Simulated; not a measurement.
# SiRh: properties at the relaxed cell

The task, for SiRh: relax it again with other functionals.

Program: an electronic-structure code. Level of theory: DFT PBE, scalar-relativistic, plane waves, PAW. These are calculated values, not measurements.

### Step 1. The starting structure

Symmetry: Pnma, No. 62, orthorhombic system. The conventional cell has a = 5.583 Å, b = 3.106 Å, c = 6.420 Å, α = 90.00°, β = 90.00°, γ = 90.00°. Around Si (site symmetry m) lie 6 Rh at 2.43 to 2.52 Å and 2 Si at 2.68 Å. Rh (site symmetry m) has 6 Si at 2.43 to 2.52 Å as nearest neighbours.

As a file:

```cif
data_structure
_symmetry_space_group_name_H-M 'Pnma'
_symmetry_Int_Tables_number 62
_cell_length_a 5.5833
_cell_length_b 3.1060
_cell_length_c 6.4195
_cell_angle_alpha 90.000
_cell_angle_beta 90.000
_cell_angle_gamma 90.000
_cell_volume 111.33
loop_
_atom_site_label
_atom_site_type_symbol
_atom_site_symmetry_multiplicity
_atom_site_Wyckoff_symbol
_atom_site_fract_x
_atom_site_fract_y
_atom_site_fract_z
_atom_site_occupancy
Si1 Si 4 c 0.18465 0.25000 0.44336 1
Rh1 Rh 4 c 0.00238 0.25000 0.79750 1
```

It goes back to an entry of the Materials Project, which need not be the stable form.

It is the result of an earlier relaxation at this level (volume 13.92 Å³/atom; gap on the mesh: none (metal)).

### Step 2. Relaxing with PBEsol

input.yaml

```yaml
crystal:
  lattice:
    - [5.5833261141, 0.0, 0.0]
    - [0.0, 3.1060239902, 0.0]
    - [0.0, 0.0, 6.4195071936]
  atoms:
    - { symbol: Si, position: [0.1846467752, 0.25, 0.4433575057] }
    - { symbol: Si, position: [0.8153532248, 0.75, 0.5566424943] }
    - { symbol: Si, position: [0.6846467752, 0.25, 0.0566424943] }
    - { symbol: Si, position: [0.3153532248, 0.75, 0.9433575057] }
    - { symbol: Rh, position: [0.0023808502, 0.25, 0.797496052] }
    - { symbol: Rh, position: [0.9976191498, 0.75, 0.202503948] }
    - { symbol: Rh, position: [0.5023808502, 0.25, 0.702503948] }
    - { symbol: Rh, position: [0.4976191498, 0.75, 0.297496052] }
basis:
  ecutwfc: 420
kpoints:
  mp_grid: { grid: [6, 12, 6] }
hamiltonian:
  xc: pbesol
scf:
  occupations: { method: gaussian, width: 0.1 }
output:
  forces: true
  stress: true
  eigenvalues: true
  write_density: true
  write_potential: true
  elf: true
  volumetric_format: npy
relax:
  adjacent_minimum: "off"
  f_tol: 0.005
  max_steps: 50
  cell: { stress_tol: 0.05 }
```

Launch:

```bash
$ dft run input.yaml --threads 4 --pin off --max-ram 10240MiB --backend cpu --events-out ev --progress --plain --runs-dir out
```

### Step 3. Relaxing with PBE+D3(BJ)

input.yaml, as its differences from that of step 2:

```diff
@@ -19,3 +19,4 @@
 hamiltonian:
-  xc: pbesol
+  xc: pbe
+  dispersion: d3bj
 scf:
@@ -26,6 +27,2 @@
   eigenvalues: true
-  write_density: true
-  write_potential: true
-  elf: true
-  volumetric_format: npy
 relax:
```

### Step 4. Relaxing with LDA

input.yaml, as its differences from that of step 3:

```diff
@@ -19,4 +19,3 @@
 hamiltonian:
-  xc: pbe
-  dispersion: d3bj
+  xc: lda
 scf:
```

(Steps that only read results are left out.)

**Question.** What will these runs give?

**Answer**, as computed:

The volumes rise in the order LDA, PBE+D3(BJ), PBEsol, PBE, over 4.9 %.

Wall times with 8 atoms in the input, where recorded: PBE cell relaxation, 36 s; LDA cell relaxation, 36 s; PBE+D3(BJ) cell relaxation, 37 s; PBEsol cell relaxation, 40 s. They ran on 4 threads of AMD EPYC 7R13 (Zen 3). Each time covers all that its run computed. The hosts were shared with other jobs. The program was a development build.
